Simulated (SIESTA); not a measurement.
The system is TaCo.

```
Ta Co
1.0
     3.06840    0.00000    0.00000
     0.00000    3.06840    0.00000
     0.00000    0.00000    3.06840
Ta Co
1 1
Direct
  0.00000 0.00000 0.00000
  0.50000 0.50000 0.50000
```

The cell comes from a database or a generator and needn't be the stable form of this composition.

Alike in all runs: program SIESTA 5.4.2; functional PBEsol; potentials or basis PseudoDojo 0.4 standard (PBEsol files); basis DZP (energy shift 0.003 Ry; two zetas on semicore shells); grid cutoff 800 Ry; energy shift 0.003 Ry; k mesh 9 × 9 × 9; occupations fermi-dirac, width 0.05 eV.

The same cell was started in several ways:

| start | free energy over the lowest (meV/atom) | net moment (μB) | site or absolute moments (μB) | gap |
| --- | --- | --- | --- | --- |
| collinear spin, fm_larger start of up to 3.5 μB | 0.0 | 1.71 | Ta +0.29; Co +1.43 | none (metal or under the smearing width) |
| collinear spin, ferromagnetic start of up to 2 μB | 0.0 | 1.71 | Ta +0.29; Co +1.43 | none (metal or under the smearing width) |
| collinear spin, zero start | 24.0 | 0.00 | - | none (metal or under the smearing width) |

The spin-polarised runs without a constraint all converged, yet they end up to 24 meV/atom apart: a converged run can sit in a state that isn't the lowest. A still lower state may exist.

Caveats: the basis of atomic orbitals isn't converged, which shifts pressures, moduli and gaps.

Time and hardware: 3 timed runs behind this (PBEsol single point; inputs of 2 atoms) took 1.8 to 3 min of wall time each, on one thread of Arm Neoverse V2. Launch command of the longest: `siesta < TaCo.fdf > TaCo.out 2>&1`. The hosts were shared, so the times are rough.
